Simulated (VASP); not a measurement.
# ZrSe3 (P2_1/m) in VASP: further runs

The runs below take ZrSe3 through relaxation of cell and atoms, with rev-vdW-DF2.

All numbers are computed with VASP 6.6.1; they aren't measurements. Logs are shortened: lines on timing, memory, paths and dates and some standing lists are left out, and cuts for length are marked.

## 1. Starting point

It takes space group P2_1/m (No. 11, monoclinic). Conventional cell: a = 5.411 Å, b = 3.749 Å, c = 9.444 Å, α = 90.00°, β = 97.48°, γ = 90.00°. Zr (site symmetry m) has 8 Se at 2.72 to 2.87 Å as nearest neighbours. Around Se (site symmetry m) lie 4 Zr at 2.72 to 2.87 Å. Se (site symmetry m) is surrounded by 1 Se at 2.34 Å. Se (site symmetry m) has 1 Se at 2.34 Å as nearest neighbours.

## 2. Relaxation of cell and atoms, rev-vdW-DF2

INCAR

```
AGGAC = 0.0
ALGO = Normal
EDIFF = 1E-6
EDIFFG = -0.01
ENCUT = 600
GGA = MK
IBRION = 2
ISIF = 3
ISMEAR = 0
KPAR = 4
LASPH = True
LCHARG = False
LREAL = False
LUSE_VDW = True
LWAVE = False
NELM = 80
NSW = 90
PARAM1 = 0.1234
PARAM2 = 0.711357
PREC = Accurate
SIGMA = 0.03
ZAB_VDW = -1.8867
```

KPOINTS

```
k-points
0
Gamma
  6 8 4
```

POSCAR

```
ZrSe3
1.0
    5.4109000000      0.0000000000      0.0000000000
    0.0000000000      3.7488000000      0.0000000000
   -1.2294209091      0.0000000000      9.3636349901
Zr Se
2 6
Direct
    0.2850000000      0.2500000000      0.6560000000
    0.7150000000      0.7500000000      0.3440000000
    0.7620000000      0.2500000000      0.5540000000
    0.2380000000      0.7500000000      0.4460000000
    0.4560000000      0.2500000000      0.1740000000
    0.5440000000      0.7500000000      0.8260000000
    0.8880000000      0.2500000000      0.1690000000
    0.1120000000      0.7500000000      0.8310000000
```

Potentials or basis: VASP PAW PBE potentials, release 64 (Zr_sv, Se).

Started as:

```sh
$ cat potpaw_PBE.64/Zr_sv/POTCAR potpaw_PBE.64/Se/POTCAR > POTCAR
$ mpirun -np 4 vasp_std > vasp.out
```

OUTCAR:

```text
EDIFF = 1E-6
   EDIFFG = -0.01
   ENCUT = 600
   GGA = MK
   IBRION = 2
   ISIF = 3
   ISMEAR = 0
   LASPH = True
   LREAL = False
   NELM = 80
   NSW = 90
   PREC = Accurate

 ion  position               nearest neighbor table
   1  0.285  0.250  0.656-   4 2.72   4 2.72   6 2.73   6 2.73   8 2.74   8 2.74   3 2.87   3 2.87

   2  0.715  0.750  0.344-   3 2.72   3 2.72   5 2.73   5 2.73   7 2.74   7 2.74   4 2.87   4 2.87

   3  0.762  0.250  0.554-   2 2.72   2 2.72   1 2.87   1 2.87
   4  0.238  0.750  0.446-   1 2.72   1 2.72   2 2.87   2 2.87
   5  0.456  0.250  0.174-   7 2.34   2 2.73   2 2.73
   6  0.544  0.750  0.826-   8 2.34   1 2.73   1 2.73
   7  0.888  0.250  0.169-   5 2.34   2 2.74   2 2.74
   8  0.112  0.750  0.831-   6 2.34   1 2.74   1 2.74

  LATTYP: Found a simple monoclinic cell.
 ALAT       =     5.4109000000
 B/A-ratio  =     0.6928237447
 C/A-ratio  =     1.7453658356
 COS(beta)  =    -0.1301801047

  Lattice vectors:

 A1 = (   5.4109000000,   0.0000000000,   0.0000000000)
 A2 = (   0.0000000000,   3.7488000000,   0.0000000000)
 A3 = (  -1.2294209091,   0.0000000000,   9.3636349901)

Analysis of symmetry for initial positions (statically):
=====================================================================
 Subroutine PRICEL returns:
 Original cell was already a primitive cell.

 Routine SETGRP: Setting up the symmetry group for a
 simple monoclinic supercell.

 Subroutine GETGRP returns: Found  4 space group operations
 (whereof  2 operations were pure point group operations)
 out of a pool of  4 trial point group operations.

The static configuration has the point symmetry S_2 .
 The point group associated with its full space group is C_2h.

Analysis of symmetry for dynamics (positions and initial velocities):
=====================================================================
 Subroutine PRICEL returns:
 Original cell was already a primitive cell.

 Routine SETGRP: Setting up the symmetry group for a
 simple monoclinic supercell.

 Subroutine GETGRP returns: Found  4 space group operations
 (whereof  2 operations were pure point group operations)
 out of a pool of  4 trial point group operations.

The dynamic configuration has the point symmetry S_2 .
 The point group associated with its full space group is C_2h.

 Subroutine INISYM returns: Found  4 space group operations
 (whereof  2 operations are pure point group operations),
 and found     1 'primitive' translations

[... 127 lines left out ...]
  volume/ion in A,a.u.               =      23.74       160.22
  Fermi-wavevector in a.u.,A,eV,Ry     =   1.114953  2.106955 16.913672  1.243120
  Thomas-Fermi vector in A             =   2.251553
   LORBIT       =      0    0 simple, 1 ext, 2 COOP (PROOUT), +10 PAW based schemes
   GGA     = MK    functional components
   LHFCALC =     F    Hartree Fock is set to
   AEXX    =    0.0000 exact exchange contribution
   IVDW_NL    =     1    kernel type
   BPARAM     = 6.3000
   IVDW    =     0    specifies the selected vdW correction
   LEPSILON=     F    determine dielectric tensor
   LRPA    =     F    only Hartree local field effects (RPA)
 conjugate gradient relaxation of ions
 non-spin polarized calculation
 Gauss-broadening in eV      SIGMA  =   0.03
  energy-cutoff  :      600.00
  volume of cell :      189.94
 maximum number of plane-waves:      6376
 NGX is ok and might be reduce to    48
   NGX = 21   NGY = 15   NGZ = 37

--------------------------------------- Ionic step        1  -------------------------------------------

 number of electron      59.9999995 magnetization

 Free energy of the ion-electron system (eV)
  ---------------------------------------------------
  ext. energy  EPLUGINS =         0.00000000
  ---------------------------------------------------
  free energy    TOTEN  =       -33.89072795 eV

  energy without entropy =      -33.89072795  energy(sigma->0) =      -33.89072795

------------------------ aborting loop because EDIFF is reached ----------------------------------------

  FORCE on cell =-STRESS in cart. coord.  units (eV):
  Direction    XX          YY          ZZ          XY          YZ          ZX
  --------------------------------------------------------------------------------------
  -------------------------------------------------------------------------------------
  Total        3.3785007      1.4082561      2.0524082      0.0000000      0.0000000     -0.0601858
  in kB       28.4989156     11.8791668     17.3128298      0.0000000      0.0000000     -0.5076899
  external PRESSURE =      19.2303041 kB  Pullay stress =       0.0000000 kB
[... 115 lines left out ...]
  energy  without entropy=      -33.9284694270  energy(sigma->0) =      -33.92846943

Total vdW correction in eV:      8.5110375

[... ionic steps 4 to 17 ...]

--------------------------------------- Ionic step       18  -------------------------------------------

 number of electron      59.9999998 magnetization

------------------------ aborting loop because EDIFF is reached ----------------------------------------
[... 83 lines left out ...]
--------------------------------------- Ionic step       20  -------------------------------------------

 number of electron      59.9999997 magnetization

 Free energy of the ion-electron system (eV)
  ---------------------------------------------------
  ext. energy  EPLUGINS =         0.00000000
  ---------------------------------------------------
  free energy    TOTEN  =       -33.93477612 eV

  energy without entropy =      -33.93473388  energy(sigma->0) =      -33.93475500

 E-fermi :   4.7215     XC(G=0):  -9.8590

 val. band max:        4.6838977543   @ k =   0.0000   0.0000   0.0000
 cond. band min:       4.7652461959   @ k =   0.5000   0.1250  -0.0000
 fundamental gap:      0.0813484416
 Fermi energy:         4.7215357170

 k-point     1 :       0.0000    0.0000    0.0000
  band No.  band energies     occupation
      1     -44.5086      2.00000
      2     -44.5071      2.00000
      3     -22.6333      2.00000
      4     -22.6081      2.00000
      5     -22.5380      2.00000
      6     -22.5325      2.00000
[... 925 lines left out ...]
     35       6.6747      0.00000
     36       6.7319      0.00000

 [... further k-points ...]

------------------------ aborting loop because EDIFF is reached ----------------------------------------

  FORCE on cell =-STRESS in cart. coord.  units (eV):
  Direction    XX          YY          ZZ          XY          YZ          ZX
  --------------------------------------------------------------------------------------
  -------------------------------------------------------------------------------------
  Total        0.0210004     -0.0030366     -0.0389422      0.0000000      0.0000000      0.0006071
  in kB        0.1762006     -0.0254783     -0.3267385      0.0000000      0.0000000      0.0050936
  external PRESSURE =      -0.0586721 kB  Pullay stress =       0.0000000 kB
[... 27 lines left out ...]
  energy  without entropy=      -33.9347338766  energy(sigma->0) =      -33.93475500

Total vdW correction in eV:      8.4535368

 reached required accuracy - stopping structural energy minimisation
```

OSZICAR:

```text
N       E                     dE             d eps       ncg     rms          rms(c)
DAV:   1     0.530389225713E+03    0.53039E+03   -0.30611E+04  5040   0.169E+03
DAV:   2     0.136570381168E+02   -0.51673E+03   -0.50677E+03  6068   0.370E+02
DAV:   3    -0.333320523060E+02   -0.46989E+02   -0.46298E+02  7364   0.964E+01
[... 155 lines left out ...]
DAV:   1    -0.339347990414E+02   -0.64086E-04   -0.98016E-03  5040   0.509E-01    0.556E-02
DAV:   2    -0.339347906754E+02    0.83660E-05   -0.52017E-04  6320   0.111E-01    0.266E-02
DAV:   3    -0.339347776585E+02    0.13017E-04   -0.35004E-05  7024   0.311E-02    0.136E-02
DAV:   4    -0.339347761449E+02    0.15136E-05   -0.83657E-06  7148   0.106E-02    0.626E-03
DAV:   5    -0.339347761238E+02    0.21124E-07   -0.19607E-06  3676   0.737E-03
  20 F= -.33934776E+02 E0= -.33934755E+02  d E =-.414362E-04
```

CONTCAR:

```text
ZrSe3
   1.00000000000000
     5.4236389454865730    0.0000000000000000    0.0032245279165601
     0.0000000000000000    3.7513656675178955    0.0000000000000000
    -1.2266908547252664    0.0000000000000000    9.3846247650375929
  Zr              Se
     2     6
Direct
     0.2853981172368860    0.2500000000000000    0.6581415834741960
     0.7146018827631138    0.7500000000000000    0.3418584165258041
     0.7630257540700103    0.2500000000000000    0.5554436646603113
     0.2369742459299895    0.7500000000000000    0.4445563353396886
     0.4512514008601219    0.2500000000000000    0.1724075076326606
     0.5487485991398779    0.7500000000000000    0.8275924923673396
     0.8915118107980565    0.2500000000000000    0.1657667216827156
     0.1084881892019434    0.7500000000000000    0.8342332783172846

  0.00000000E+00  0.00000000E+00  0.00000000E+00
  0.00000000E+00  0.00000000E+00  0.00000000E+00
  0.00000000E+00  0.00000000E+00  0.00000000E+00
  0.00000000E+00  0.00000000E+00  0.00000000E+00
  0.00000000E+00  0.00000000E+00  0.00000000E+00
  0.00000000E+00  0.00000000E+00  0.00000000E+00
  0.00000000E+00  0.00000000E+00  0.00000000E+00
  0.00000000E+00  0.00000000E+00  0.00000000E+00
```

It took 69 min on 4 MPI ranks of Intel Xeon Platinum 8488C (Sapphire Rapids), shared host; peak memory 1.2 GiB.

Results:

```yaml
Free_energy: -33.9348 eV
Relaxed_volume: 23.87 Å³/atom
Relaxed_cell: a = 5.424 Å, b = 3.751 Å, c = 9.464 Å, α = 90.00°, β = 97.41°, γ = 90.00°
Space_group_after_relaxing_to_0.05_Å: P2_1/m (No. 11)
Energy_gained_by_relaxing: 5.5 meV/atom
Ionic_steps: 20
Pressure_after_relaxing: 0.0 GPa
Largest_force_after_relaxing: 0.008 eV/Å
Band_gap_on_the_k_mesh: 0.08 eV, indirect (least direct gap 0.46 eV)
```

Forces in eV/Å, atoms in the order of the input:
```
Zr  -0.001  0.000  0.002
Zr   0.001  0.000 -0.002
Se  -0.001  0.000  0.003
Se   0.001  0.000 -0.003
Se   0.001  0.000  0.008
Se  -0.001  0.000 -0.008
Se  -0.004  0.000 -0.001
Se   0.004  0.000  0.001
```

Step by step:
| step | energy change (eV) | largest force (eV/Å) | pressure (GPa) | volume (Å³) |
| --- | --- | --- | --- | --- |
| 1 | 0.0000 | 0.6139 | 1.92 | 189.94 |
| 2 | 0.0278 | 0.5760 | -2.69 | 197.87 |
| 3 | -0.0377 | 0.1228 | -0.18 | 193.25 |
| 4 | -0.0377 | 0.1253 | -0.15 | 193.18 |
| 5 | -0.0413 | 0.0597 | -0.11 | 192.81 |
| 6 | -0.0422 | 0.0602 | -0.07 | 192.48 |
| 7 | -0.0429 | 0.0253 | -0.05 | 192.05 |
| 8 | -0.0429 | 0.0283 | -0.05 | 191.95 |
| 9 | -0.0431 | 0.0299 | 0.08 | 191.59 |
| 10 | -0.0431 | 0.0307 | 0.08 | 191.56 |
| 11 | -0.0433 | 0.0272 | 0.01 | 191.62 |
| 12 | -0.0433 | 0.0381 | -0.09 | 191.70 |
| 13 | -0.0434 | 0.0332 | -0.04 | 191.66 |
| 14 | -0.0436 | 0.0198 | -0.04 | 191.57 |
| 15 | -0.0438 | 0.0218 | -0.03 | 191.32 |
| 16 | -0.0439 | 0.0185 | 0.03 | 191.09 |
| 17 | -0.0439 | 0.0184 | 0.03 | 191.02 |
| 18 | -0.0440 | 0.0215 | -0.04 | 191.04 |
| 19 | -0.0440 | 0.0128 | -0.02 | 191.03 |
| 20 | -0.0440 | 0.0081 | -0.01 | 190.95 |

Final structure:
```xyz
8
Lattice="5.4236 0.0000 0.0032 0.0000 3.7514 0.0000 -1.2267 0.0000 9.3846" Properties=species:S:1:pos:R:3 pbc="T T T"
Zr    0.7406    0.9378    6.1773
Zr    3.4564    2.8135    3.2105
Se    3.4570    0.9378    5.2151
Se    0.7399    2.8135    4.1728
Se    2.2359    0.9378    1.6194
Se    1.9610    2.8135    7.7684
Se    4.6319    0.9378    1.5585
Se   -0.4349    2.8135    7.8293
```

Caveat: the PAW data sets were made with another functional, which shifts forces and pressure a little. Zero-point motion and thermal expansion aren't in these numbers.

## 3. Relaxation of cell and atoms, rev-vdW-DF2

This run uses another cell than the first one, of 23.87 Å³/atom, 1.005 times its volume.

INCAR: that of step 2 with these lines changed.

```diff
@@ -2,4 +2,4 @@
 ALGO = Normal
-EDIFF = 1E-6
-EDIFFG = -0.01
+EDIFF = 1E-7
+EDIFFG = -0.005
 ENCUT = 600
```

KPOINTS is that of step 2.

POSCAR

```
ZrSe3                                   
1.0
    5.4236389455      0.0000000000      0.0032245279
    0.0000000000      3.7513656675      0.0000000000
   -1.2266908547      0.0000000000      9.3846247650
  Zr              Se            
     2     6
Direct
     0.2853981172368860    0.2500000000000000    0.6581415834741960
     0.7146018827631138    0.7500000000000000    0.3418584165258041
     0.7630257540700103    0.2500000000000000    0.5554436646603113
     0.2369742459299895    0.7500000000000000    0.4445563353396886
     0.4512514008601219    0.2500000000000000    0.1724075076326606
     0.5487485991398779    0.7500000000000000    0.8275924923673396
     0.8915118107980565    0.2500000000000000    0.1657667216827156
     0.1084881892019434    0.7500000000000000    0.8342332783172846
```

Potentials or basis: VASP PAW PBE potentials, release 64 (Zr_sv, Se).

Started as:

```sh
$ cat potpaw_PBE.64/Zr_sv/POTCAR potpaw_PBE.64/Se/POTCAR > POTCAR
$ mpirun -np 4 vasp_std > vasp.out
```

It took 12 min on 4 MPI ranks of Intel Xeon Platinum 8488C (Sapphire Rapids), shared host; peak memory 1.2 GiB.

Results (log left out):

- Free energy: -33.9349 eV
- Relaxed volume: 23.87 Å³/atom
- Relaxed cell: a = 5.426 Å, b = 3.752 Å, c = 9.461 Å, α = 90.00°, β = 97.41°, γ = 90.00°
- Space group after relaxing (to 0.05 Å): P2_1/m (No. 11)
- Energy gained by relaxing: 0.0 meV/atom
- Ionic steps: 4
- Pressure after relaxing: 0.0 GPa
- Largest force after relaxing: 0.005 eV/Å
- Band gap on the k mesh: 0.08 eV, indirect (least direct gap 0.46 eV)

Forces in eV/Å, atoms in the order of the input:
```
Zr  -0.001  0.000 -0.004
Zr   0.001  0.000  0.004
Se   0.000  0.000  0.001
Se   0.000  0.000 -0.001
Se  -0.001  0.000  0.003
Se   0.001  0.000 -0.003
Se  -0.001  0.000 -0.005
Se   0.001  0.000  0.005
```

Final structure:
```xyz
8
Lattice="5.4257 0.0000 0.0035 0.0000 3.7520 0.0000 -1.2266 0.0000 9.3809" Properties=species:S:1:pos:R:3 pbc="T T T"
Zr    0.7409    0.9380    6.1750
Zr    3.4581    2.8140    3.2094
Se    3.4584    0.9380    5.2139
Se    0.7406    2.8140    4.1705
Se    2.2371    0.9380    1.6202
Se    1.9619    2.8140    7.7642
Se    4.6330    0.9380    1.5578
Se   -0.4339    2.8140    7.8266
```

Levels at points of the mesh, in eV from the valence-band top:
| k point | band 27 | band 28 | band 29 | band 30 | band 31 | band 32 | band 33 | band 34 |
| --- | --- | --- | --- | --- | --- | --- | --- | --- |
| (0.00, 0.00, 0.00) | -0.73 | -0.65 | -0.22 | 0.00 | 0.66 | 1.00 | 2.57 | 2.75 |
| (0.50, 0.00, 0.00) | -1.10 | -0.69 | -0.43 | -0.34 | 0.12 | 0.45 | 1.11 | 1.21 |
| (0.00, 0.50, 0.00) | -1.67 | -1.67 | -1.25 | -1.25 | 2.30 | 2.30 | 2.77 | 2.77 |
| (0.50, 0.50, 0.00) | -1.88 | -1.88 | -1.41 | -1.41 | 0.31 | 0.31 | 2.36 | 2.36 |
| (0.00, 0.00, 0.50) | -0.75 | -0.66 | -0.25 | -0.10 | 0.48 | 1.18 | 2.59 | 2.72 |
| (0.50, 0.00, 0.50) | -1.57 | -0.98 | -0.50 | -0.48 | 0.14 | 0.33 | 1.12 | 1.24 |
| (0.00, 0.50, 0.50) | -1.91 | -1.91 | -1.24 | -1.24 | 2.33 | 2.33 | 2.77 | 2.77 |
| (0.50, 0.50, 0.50) | -1.69 | -1.69 | -1.49 | -1.49 | 0.32 | 0.32 | 2.45 | 2.45 |

Caveat: the PAW data sets were made with another functional, which shifts forces and pressure a little. A k mesh can miss the band edges.
